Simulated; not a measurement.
LiBeSb: consecutive steps of a trajectory

Method: DFT PBEsol, scalar-relativistic, plane waves, PAW. Settings: plane waves to 420 eV, k-mesh 2×2×2 (shifted by 0.5, 0.5, 0.5 steps), Fermi–Dirac smearing 0.1 eV. The mesh is coarse. No spin polarisation.

18 atoms, starting at 1.04 times the perfect crystal's volume (space group P6_3mc, the cell as given, not relaxed at this level); constant energy, velocities drawn at 1200 K, fixed cell; 40 steps of 1.5 fs. The run is short and not equilibrated.

Positions in Å, velocities in 0.01 Å/fs, forces in eV/Å; dE is the potential energy from the first frame shown.

```xyz
18
Lattice="0.0000 0.0000 6.8277 0.0000 7.2896 0.0000 -6.3130 -3.6448 0.0000" Properties=species:S:1:pos:R:3:v100:R:3:forces:R:3 pbc="T T T" time_fs=19.50 dE_eV=0.0000 T_K=536
Li   -4.0002    0.2892    1.0432    0.9006    0.9287   -0.3543   -0.1686   -0.5698   -0.0836
Li   -0.2814   -0.1219    1.2276   -0.8607   -0.2919    0.0549    0.6602    0.3897   -0.7051
Li   -2.1262    3.3653    1.3334   -0.3306   -1.0169    1.2560   -0.2055    0.4141   -0.0323
Li   -4.1596   -0.0563    4.6900    0.1867   -0.2253    0.8466   -0.0621    0.0548   -0.1350
Li   -0.3475    0.0196    4.1610   -1.2593    0.0431   -1.0072    0.5732   -0.0586    0.7594
Li   -2.0041    4.0146    4.5280    0.3173    1.5574    0.0392   -0.2081   -0.3730   -0.1057
Be   -4.1434    2.5207    0.0311   -0.2152    0.3273    0.2084   -0.6514   -0.1672   -0.0046
Be   -6.5208   -1.1362    0.1605    0.0086    0.0857    0.6297    1.1894   -0.3322   -0.3585
Be   -2.0363    5.7940   -0.0575    0.1359   -0.5672    0.0664   -0.2674    1.0113    0.4225
Be   -2.1541    1.4016    3.4885   -0.4913    0.7710    0.5366   -0.2465   -0.1978    0.1119
Be   -4.3808    4.9029    3.3277    0.1963   -0.2878    0.1609    1.2605   -0.5977    0.6754
Be   -6.3288    1.3256    3.2829   -0.0520   -0.2378   -0.1075    0.0250   -0.9478    0.6213
Sb   -4.2948    2.4212    2.7218   -0.4194   -0.0079    0.2447    0.3832    0.6061   -0.3403
Sb   -6.2994   -1.2704    2.6767    0.0269   -0.2149    0.0127   -0.6943    1.1316   -0.2797
Sb   -2.0753    6.0680    2.5920    0.0731   -0.0389   -0.4002   -1.4159   -0.2140    0.0691
Sb   -2.1302    1.3303    6.0905   -0.1226    0.5514    0.0120    0.2253   -0.6086   -0.3780
Sb   -4.1047    4.8252    6.0706    0.4596   -0.1712   -0.0730   -1.2362    0.1033   -0.0638
Sb   -6.3078    1.1753    6.0953    0.0729   -0.1819    0.0455    0.8392    0.3559   -0.1729
18
Lattice="0.0000 0.0000 6.8277 0.0000 7.2896 0.0000 -6.3130 -3.6448 0.0000" Properties=species:S:1:pos:R:3:v100:R:3:forces:R:3 pbc="T T T" time_fs=21.00 dE_eV=0.0739 T_K=503
Li   -3.9869    0.3023    1.0378    0.8643    0.8075   -0.3701   -0.1798   -0.5929   -0.0688
Li   -0.2933   -0.1256    1.2273   -0.7187   -0.2078   -0.0951    0.7011    0.4167   -0.7337
Li   -2.1314    3.3507    1.3522   -0.3729   -0.9293    1.2473   -0.1998    0.4262   -0.0518
Li   -4.1569   -0.0596    4.7025    0.1736   -0.2139    0.8173   -0.0639    0.0543   -0.1459
Li   -0.3655    0.0202    4.1471   -1.1361    0.0306   -0.8455    0.6081   -0.0611    0.7910
Li   -1.9996    4.0374    4.5284    0.2729    1.4770    0.0169   -0.2180   -0.3982   -0.1083
Be   -4.1474    2.5254    0.0342   -0.3193    0.2997    0.2071   -0.6458   -0.1768   -0.0114
Be   -6.5193   -1.1353    0.1696    0.1979    0.0327    0.5694    1.1684   -0.3278   -0.3924
Be   -2.0346    5.7867   -0.0560    0.0934   -0.4047    0.1345   -0.2612    1.0121    0.4262
Be   -2.1617    1.4129    3.4967   -0.5294    0.7392    0.5535   -0.2287   -0.1983    0.0983
Be   -4.3763    4.8978    3.3309    0.3951   -0.3812    0.2687    1.2150   -0.5662    0.6672
Be   -6.3296    1.3209    3.2821   -0.0481   -0.3893   -0.0078    0.0234   -0.9394    0.6203
Sb   -4.3010    2.4211    2.7255   -0.4148   -0.0007    0.2406    0.3867    0.6062   -0.3474
Sb   -6.2991   -1.2736    2.6768    0.0188   -0.2015    0.0096   -0.6612    1.1237   -0.2435
Sb   -2.0743    6.0674    2.5860    0.0559   -0.0417   -0.3992   -1.4758   -0.2587    0.0967
Sb   -2.1320    1.3385    6.0907   -0.1197    0.5442    0.0075    0.2510   -0.6051   -0.3799
Sb   -4.0979    4.8227    6.0695    0.4447   -0.1699   -0.0737   -1.2809    0.1118   -0.0555
Sb   -6.3067    1.1726    6.0960    0.0830   -0.1776    0.0435    0.8614    0.3735   -0.1611
18
Lattice="0.0000 0.0000 6.8277 0.0000 7.2896 0.0000 -6.3130 -3.6448 0.0000" Properties=species:S:1:pos:R:3:v100:R:3:forces:R:3 pbc="T T T" time_fs=22.50 dE_eV=0.1253 T_K=479
Li   -3.9743    0.3135    1.0321    0.8256    0.6819   -0.3827   -0.1913   -0.6110   -0.0514
Li   -0.3030   -0.1281    1.2247   -0.5691   -0.1187   -0.2501    0.7335    0.4385   -0.7523
Li   -2.1374    3.3374    1.3709   -0.4134   -0.8395    1.2340   -0.1889    0.4350   -0.0757
Li   -4.1544   -0.0627    4.7146    0.1601   -0.2027    0.7856   -0.0653    0.0534   -0.1575
Li   -0.3816    0.0206    4.1356   -1.0063    0.0176   -0.6781    0.6374   -0.0635    0.8147
Li   -1.9959    4.0589    4.5285    0.2266    1.3915   -0.0057   -0.2258   -0.4217   -0.1087
Be   -4.1529    2.5297    0.0373   -0.4218    0.2704    0.2049   -0.6307   -0.1877   -0.0162
Be   -6.5149   -1.1352    0.1776    0.3828   -0.0195    0.5039    1.1340   -0.3218   -0.4230
Be   -2.0335    5.7818   -0.0535    0.0525   -0.2429    0.2027   -0.2486    1.0033    0.4237
Be   -2.1699    1.4238    3.5051   -0.5642    0.7072    0.5680   -0.2043   -0.2000    0.0830
Be   -4.3689    4.8914    3.3358    0.5844   -0.4683    0.3745    1.1427   -0.5183    0.6499
Be   -6.3303    1.3140    3.2827   -0.0444   -0.5384    0.0913    0.0235   -0.9171    0.6137
Sb   -4.3072    2.4212    2.7291   -0.4103    0.0064    0.2364    0.3833    0.5965   -0.3544
Sb   -6.2989   -1.2765    2.6769    0.0113   -0.1883    0.0070   -0.6095    1.0995   -0.1995
Sb   -2.0736    6.0668    2.5800    0.0381   -0.0450   -0.3979   -1.5168   -0.3005    0.1253
Sb   -2.1338    1.3466    6.0907   -0.1166    0.5371    0.0030    0.2766   -0.5971   -0.3773
Sb   -4.0913    4.8201    6.0684    0.4292   -0.1685   -0.0743   -1.3210    0.1209   -0.0458
Sb   -6.3053    1.1700    6.0966    0.0933   -0.1730    0.0416    0.8713    0.3917   -0.1484
18
Lattice="0.0000 0.0000 6.8277 0.0000 7.2896 0.0000 -6.3130 -3.6448 0.0000" Properties=species:S:1:pos:R:3:v100:R:3:forces:R:3 pbc="T T T" time_fs=24.00 dE_eV=0.1546 T_K=466
Li   -3.9622    0.3227    1.0263    0.7845    0.5532   -0.3914   -0.2032   -0.6237   -0.0319
Li   -0.3104   -0.1292    1.2198   -0.4138   -0.0256   -0.4078    0.7561    0.4540   -0.7600
Li   -2.1438    3.3255    1.3893   -0.4512   -0.7482    1.2153   -0.1730    0.4406   -0.1036
Li   -4.1521   -0.0657    4.7261    0.1464   -0.1917    0.7515   -0.0663    0.0523   -0.1698
Li   -0.3957    0.0207    4.1267   -0.8710    0.0041   -0.5066    0.6601   -0.0661    0.8299
Li   -1.9928    4.0791    4.5282    0.1790    1.3013   -0.0282   -0.2310   -0.4434   -0.1067
Be   -4.1600    2.5335    0.0404   -0.5212    0.2393    0.2021   -0.6064   -0.1997   -0.0190
Be   -6.5078   -1.1359    0.1847    0.5612   -0.0705    0.4338    1.0879   -0.3142   -0.4501
Be   -2.0330    5.7794   -0.0499    0.0140   -0.0832    0.2701   -0.2305    0.9852    0.4146
Be   -2.1787    1.4341    3.5137   -0.5946    0.6748    0.5800   -0.1736   -0.2035    0.0657
Be   -4.3588    4.8838    3.3422    0.7602   -0.5466    0.4768    1.0473   -0.4562    0.6242
Be   -6.3309    1.3048    3.2848   -0.0404   -0.6828    0.1889    0.0257   -0.8812    0.6015
Sb   -4.3133    2.4213    2.7326   -0.4058    0.0134    0.2322    0.3729    0.5770   -0.3613
Sb   -6.2988   -1.2792    2.6770    0.0044   -0.1755    0.0049   -0.5423    1.0612   -0.1491
Sb   -2.0732    6.0661    2.5740    0.0199   -0.0488   -0.3962   -1.5373   -0.3376    0.1550
Sb   -2.1355    1.3546    6.0908   -0.1132    0.5300   -0.0014    0.3017   -0.5855   -0.3701
Sb   -4.0850    4.8176    6.0673    0.4133   -0.1670   -0.0748   -1.3565    0.1304   -0.0342
Sb   -6.3039    1.1674    6.0972    0.1037   -0.1683    0.0400    0.8686    0.4103   -0.1350
18
Lattice="0.0000 0.0000 6.8277 0.0000 7.2896 0.0000 -6.3130 -3.6448 0.0000" Properties=species:S:1:pos:R:3:v100:R:3:forces:R:3 pbc="T T T" time_fs=25.50 dE_eV=0.1634 T_K=462
Li   -3.9507    0.3301    1.0204    0.7408    0.4224   -0.3958   -0.2155   -0.6309   -0.0106
Li   -0.3154   -0.1289    1.2125   -0.2549    0.0700   -0.5658    0.7679    0.4628   -0.7559
Li   -2.1509    3.3150    1.4073   -0.4851   -0.6560    1.1904   -0.1527    0.4437   -0.1347
Li   -4.1500   -0.0685    4.7371    0.1325   -0.1809    0.7147   -0.0669    0.0508   -0.1828
Li   -0.4077    0.0207    4.1204   -0.7317   -0.0100   -0.3329    0.6758   -0.0692    0.8360
Li   -1.9905    4.0980    4.5276    0.1305    1.2068   -0.0499   -0.2334   -0.4632   -0.1019
Be   -4.1686    2.5369    0.0434   -0.6159    0.2062    0.1989   -0.5732   -0.2126   -0.0198
Be   -6.4980   -1.1373    0.1906    0.7314   -0.1203    0.3597    1.0314   -0.3050   -0.4731
Be   -2.0331    5.7793   -0.0454   -0.0212    0.0728    0.3353   -0.2075    0.9581    0.3984
Be   -2.1878    1.4440    3.5225   -0.6195    0.6417    0.5890   -0.1371   -0.2091    0.0464
Be   -4.3461    4.8750    3.3501    0.9192   -0.6139    0.5743    0.9329   -0.3824    0.5908
Be   -6.3315    1.2935    3.2884   -0.0359   -0.8203    0.2840    0.0304   -0.8320    0.5839
Sb   -4.3194    2.4216    2.7360   -0.4014    0.0201    0.2279    0.3554    0.5480   -0.3683
Sb   -6.2988   -1.2817    2.6771   -0.0016   -0.1632    0.0035   -0.4638    1.0112   -0.0944
Sb   -2.0730    6.0653    2.5681    0.0017   -0.0530   -0.3942   -1.5361   -0.3685    0.1861
Sb   -2.1372    1.3625    6.0907   -0.1094    0.5232   -0.0057    0.3259   -0.5711   -0.3585
Sb   -4.0789    4.8151    6.0662    0.3970   -0.1654   -0.0751   -1.3871    0.1404   -0.0202
Sb   -6.3022    1.1649    6.0978    0.1139   -0.1633    0.0384    0.8535    0.4292   -0.1211
18
Lattice="0.0000 0.0000 6.8277 0.0000 7.2896 0.0000 -6.3130 -3.6448 0.0000" Properties=species:S:1:pos:R:3:v100:R:3:forces:R:3 pbc="T T T" time_fs=27.00 dE_eV=0.1544 T_K=466
Li   -3.9399    0.3354    1.0144    0.6945    0.2907   -0.3957   -0.2280   -0.6325    0.0120
Li   -0.3180   -0.1271    1.2028   -0.0947    0.1667   -0.7218    0.7687    0.4645   -0.7398
Li   -2.1584    3.3059    1.4250   -0.5145   -0.5634    1.1589   -0.1286    0.4444   -0.1681
Li   -4.1481   -0.0711    4.7475    0.1186   -0.1705    0.6752   -0.0669    0.0492   -0.1964
Li   -0.4176    0.0204    4.1168   -0.5899   -0.0248   -0.1589    0.6838   -0.0729    0.8328
Li   -1.9889    4.1153    4.5267    0.0820    1.1083   -0.0704   -0.2324   -0.4810   -0.0944
Be   -4.1785    2.5397    0.0464   -0.7046    0.1710    0.1959   -0.5313   -0.2259   -0.0186
Be   -6.4858   -1.1395    0.1955    0.8918   -0.1684    0.2822    0.9664   -0.2943   -0.4918
Be   -2.0336    5.7816   -0.0399   -0.0524    0.2238    0.3974   -0.1811    0.9223    0.3746
Be   -2.1972    1.4534    3.5314   -0.6382    0.6075    0.5947   -0.0955   -0.2169    0.0249
Be   -4.3312    4.8653    3.3594    1.0587   -0.6687    0.6660    0.8042   -0.3003    0.5507
Be   -6.3320    1.2802    3.2933   -0.0304   -0.9490    0.3760    0.0382   -0.7701    0.5609
Sb   -4.3254    2.4219    2.7394   -0.3974    0.0264    0.2234    0.3311    0.5101   -0.3754
Sb   -6.2988   -1.2841    2.6771   -0.0066   -0.1515    0.0027   -0.3783    0.9518   -0.0374
Sb   -2.0731    6.0645    2.5622   -0.0164   -0.0575   -0.3918   -1.5132   -0.3918    0.2191
Sb   -2.1388    1.3703    6.0906   -0.1054    0.5165   -0.0099    0.3488   -0.5551   -0.3427
Sb   -4.0731    4.8126    6.0650    0.3804   -0.1637   -0.0752   -1.4125    0.1506   -0.0033
Sb   -6.3004    1.1625    6.0984    0.1239   -0.1581    0.0371    0.8267    0.4478   -0.1071
18
Lattice="0.0000 0.0000 6.8277 0.0000 7.2896 0.0000 -6.3130 -3.6448 0.0000" Properties=species:S:1:pos:R:3:v100:R:3:forces:R:3 pbc="T T T" time_fs=28.50 dE_eV=0.1307 T_K=477
Li   -3.9299    0.3388    1.0085    0.6457    0.1592   -0.3907   -0.2406   -0.6285    0.0355
Li   -0.3182   -0.1239    1.1908    0.0645    0.2630   -0.8732    0.7584    0.4594   -0.7121
Li   -2.1663    3.2981    1.4421   -0.5385   -0.4708    1.1202   -0.1016    0.4433   -0.2027
Li   -4.1464   -0.0736    4.7574    0.1047   -0.1604    0.6328   -0.0664    0.0474   -0.2107
Li   -0.4254    0.0199    4.1157   -0.4473   -0.0405    0.0135    0.6842   -0.0772    0.8205
Li   -1.9881    4.1312    4.5255    0.0340    1.0063   -0.0890   -0.2279   -0.4968   -0.0840
Be   -4.1897    2.5420    0.0493   -0.7859    0.1337    0.1931   -0.4813   -0.2390   -0.0155
Be   -6.4713   -1.1424    0.1991    1.0412   -0.2146    0.2021    0.8946   -0.2817   -0.5058
Be   -2.0346    5.7860   -0.0335   -0.0791    0.3684    0.4550   -0.1524    0.8781    0.3430
Be   -2.2069    1.4623    3.5404   -0.6499    0.5719    0.5968   -0.0499   -0.2269    0.0010
Be   -4.3143    4.8550    3.3700    1.1768   -0.7099    0.7507    0.6657   -0.2130    0.5044
Be   -6.3324    1.2650    3.2996   -0.0234   -1.0667    0.4638    0.0490   -0.6961    0.5328
Sb   -4.3313    2.4224    2.7427   -0.3936    0.0322    0.2189    0.3006    0.4644   -0.3824
Sb   -6.2989   -1.2863    2.6772   -0.0105   -0.1406    0.0026   -0.2901    0.8856    0.0199
Sb   -2.0735    6.0636    2.5563   -0.0342   -0.0623   -0.3890   -1.4691   -0.4070    0.2549
Sb   -2.1403    1.3780    6.0904   -0.1012    0.5100   -0.0139    0.3702   -0.5385   -0.3230
Sb   -4.0675    4.8102    6.0639    0.3635   -0.1618   -0.0752   -1.4325    0.1610    0.0173
Sb   -6.2985    1.1602    6.0989    0.1335   -0.1526    0.0359    0.7889    0.4655   -0.0931
```

Problem. What is the next frame?

Solution.
```xyz
18
Lattice="0.0000 0.0000 6.8277 0.0000 7.2896 0.0000 -6.3130 -3.6448 0.0000" Properties=species:S:1:pos:R:3:v100:R:3:forces:R:3 pbc="T T T" time_fs=30.00 dE_eV=0.0961 T_K=492
Li   -3.9206    0.3402    1.0027    0.5942    0.0291   -0.3808   -0.2532   -0.6190    0.0595
Li   -0.3161   -0.1192    1.1766    0.2206    0.3576   -1.0177    0.7379    0.4478   -0.6736
Li   -2.1746    3.2917    1.4586   -0.5566   -0.3786    1.0743   -0.0724    0.4406   -0.2376
Li   -4.1450   -0.0759    4.7665    0.0909   -0.1507    0.5873   -0.0652    0.0456   -0.2253
Li   -0.4310    0.0192    4.1172   -0.3053   -0.0571    0.1824    0.6770   -0.0822    0.7995
Li   -1.9879    4.1455    4.5241   -0.0126    0.9013   -0.1052   -0.2193   -0.5105   -0.0710
Be   -4.2021    2.5437    0.0522   -0.8585    0.0943    0.1910   -0.4234   -0.2513   -0.0107
Be   -6.4546   -1.1459    0.2015    1.1787   -0.2587    0.1201    0.8177   -0.2672   -0.5148
Be   -2.0360    5.7926   -0.0262   -0.1012    0.5052    0.5070   -0.1227    0.8259    0.3035
Be   -2.2167    1.4706    3.5493   -0.6540    0.5345    0.5948   -0.0012   -0.2389   -0.0254
Be   -4.2959    4.8441    3.3819    1.2721   -0.7370    0.8276    0.5216   -0.1237    0.4526
Be   -6.3327    1.2482    3.3072   -0.0144   -1.1716    0.5467    0.0629   -0.6109    0.4999
Sb   -4.3372    2.4229    2.7460   -0.3902    0.0374    0.2143    0.2646    0.4119   -0.3894
Sb   -6.2991   -1.2883    2.6772   -0.0135   -0.1305    0.0032   -0.2029    0.8144    0.0751
Sb   -2.0742    6.0626    2.5505   -0.0513   -0.0672   -0.3857   -1.4057   -0.4137    0.2944
Sb   -2.1418    1.3856    6.0902   -0.0966    0.5037   -0.0176    0.3897   -0.5222   -0.2994
Sb   -4.0622    4.8078    6.0628    0.3463   -0.1599   -0.0748   -1.4468    0.1714    0.0421
Sb   -6.2964    1.1580    6.0994    0.1426   -0.1470    0.0349    0.7413    0.4818   -0.0793
```

Cost: 1 run of about 6 core-minutes (earlier runs that led there not counted), on Arm Neoverse V1 (shared hosts).